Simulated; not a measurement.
## PbClF: ab initio molecular dynamics

These are results of an electronic-structure code, DFT PBEsol, scalar-relativistic, plane waves, PAW, not measurements. Settings: plane waves to 420 eV, k-mesh 2×2×2 (shifted by 0.5, 0.5, 0.5 steps), Fermi–Dirac smearing 0.22 eV. The mesh is coarse. Spin–orbit coupling is left out, which matters for the heavy elements here. No spin polarisation.

18 atoms, starting at 1.10 times the perfect crystal's volume (space group P4/nmm, the cell as given, not relaxed at this level); constant energy, velocities drawn at 2600 K, fixed cell; 42 steps of 1 fs. The run is short and not equilibrated.

First frame:

```yaml
crystal:
  lattice:
    - [-4.23875, 4.23875, 0.00000]
    - [0.00000, 0.00000, -7.45967]
    - [-4.23875, -8.47750, 0.00000]
  atoms:
    - { symbol: Pb, position: [0.00000, 0.79450, 0.50000] }
    - { symbol: Pb, position: [0.33333, 0.79450, 0.16667] }
    - { symbol: Pb, position: [0.66667, 0.79450, 0.83333] }
    - { symbol: Pb, position: [0.50000, 0.20550, 0.50000] }
    - { symbol: Pb, position: [0.83333, 0.20550, 0.16667] }
    - { symbol: Pb, position: [0.16667, 0.20550, 0.83333] }
    - { symbol: Cl, position: [0.00000, 0.35150, 0.50000] }
    - { symbol: Cl, position: [0.33333, 0.35150, 0.16667] }
    - { symbol: Cl, position: [0.66667, 0.35150, 0.83333] }
    - { symbol: Cl, position: [0.50000, 0.64850, 0.50000] }
    - { symbol: Cl, position: [0.83333, 0.64850, 0.16667] }
    - { symbol: Cl, position: [0.16667, 0.64850, 0.83333] }
    - { symbol: F, position: [0.33333, 0.00000, 0.66667] }
    - { symbol: F, position: [0.66667, 0.00000, 0.33333] }
    - { symbol: F, position: [0.00000, 0.00000, 0.00000] }
    - { symbol: F, position: [0.16667, 0.00000, 0.33333] }
    - { symbol: F, position: [0.50000, 0.00000, 0.00000] }
    - { symbol: F, position: [0.83333, 0.00000, 0.66667] }
```

* Mean temperature over the second half: 1581 K
* Mean pressure over the second half (kinetic part included): -1.1 GPa
* Mean potential energy above the perfect crystal (as given, at volume ratio 1; besides heat the difference comes from the volume, 10 % larger, and the crystal's own forces of up to 0.09 eV/Å and pressure of -1.4 GPa; its own run had another smearing, without effect beside its gap): 173 meV/atom
* Drift of the conserved energy over the run: -0.017 meV/atom
* Mean-square drift of Cl from first to last step (mean shift of all atoms removed): 0.13 Å²
* Mean-square drift of F from first to last step (mean shift of all atoms removed): 0.27 Å²
* Mean-square drift of Pb from first to last step (mean shift of all atoms removed): 0.07 Å²

Pair distribution functions g(r), second half of the run, up to half the cell's height:

| r (Å) | Cl-Pb | F-F | F-Pb |
| --- | --- | --- | --- |
| 1.85 | 0.0 | 0.0 | 0.0 |
| 1.95 | 0.0 | 0.0 | 1.3 |
| 2.05 | 0.0 | 0.0 | 0.6 |
| 2.15 | 0.0 | 0.0 | 0.7 |
| 2.25 | 0.0 | 3.0 | 1.9 |
| 2.35 | 0.0 | 0.4 | 3.7 |
| 2.45 | 0.0 | 1.9 | 4.1 |
| 2.55 | 0.0 | 1.0 | 3.4 |
| 2.65 | 0.1 | 1.3 | 4.0 |
| 2.75 | 1.0 | 2.8 | 2.9 |

Along the run (potential energy from its first value; pressure with the kinetic part):

```tsv
t (fs)	T (K)	ΔE_pot (meV/atom)	P (GPa)
0.0	2600	0.0	-4.2
1.0	2598	0.3	-4.2
2.0	2592	1.0	-4.2
3.0	2584	2.0	-4.2
4.0	2572	3.4	-4.1
5.0	2557	5.2	-4.1
6.0	2539	7.4	-4.0
7.0	2518	10.0	-4.0
8.0	2493	13.1	-3.9
9.0	2464	16.6	-3.8
10.0	2431	20.6	-3.7
11.0	2395	25.0	-3.6
12.0	2354	30.0	-3.5
13.0	2310	35.4	-3.4
14.0	2261	41.3	-3.3
15.0	2209	47.7	-3.1
16.0	2153	54.6	-3.0
17.0	2094	61.8	-2.8
18.0	2032	69.3	-2.6
19.0	1968	77.1	-2.4
20.0	1903	85.0	-2.3
21.0	1839	92.9	-2.1
22.0	1776	100.6	-1.9
23.0	1716	107.9	-1.8
24.0	1661	114.7	-1.6
25.0	1612	120.7	-1.5
26.0	1569	125.9	-1.3
27.0	1535	130.1	-1.2
28.0	1509	133.3	-1.1
29.0	1491	135.5	-1.0
30.0	1481	136.6	-1.0
31.0	1479	136.9	-0.9
32.0	1483	136.4	-0.9
33.0	1492	135.2	-0.8
34.0	1506	133.6	-0.8
35.0	1522	131.6	-0.8
36.0	1539	129.5	-0.7
37.0	1557	127.3	-0.7
38.0	1575	125.2	-0.7
39.0	1591	123.2	-0.6
40.0	1605	121.5	-0.6
41.0	1616	120.1	-0.5
42.0	1625	119.0	-0.5
```

Wall times with 18 atoms in the input: PBEsol single point, 2.5 s; PBEsol dynamics run, 80 s. They ran on 4 threads (processor not recorded). Launch command: `dft run input.yaml --threads 4 --pin off --max-ram 5120MiB --backend cpu --events-out ev --progress --plain --runs-dir out`. This isn't a like-for-like benchmark. The program was a development build.
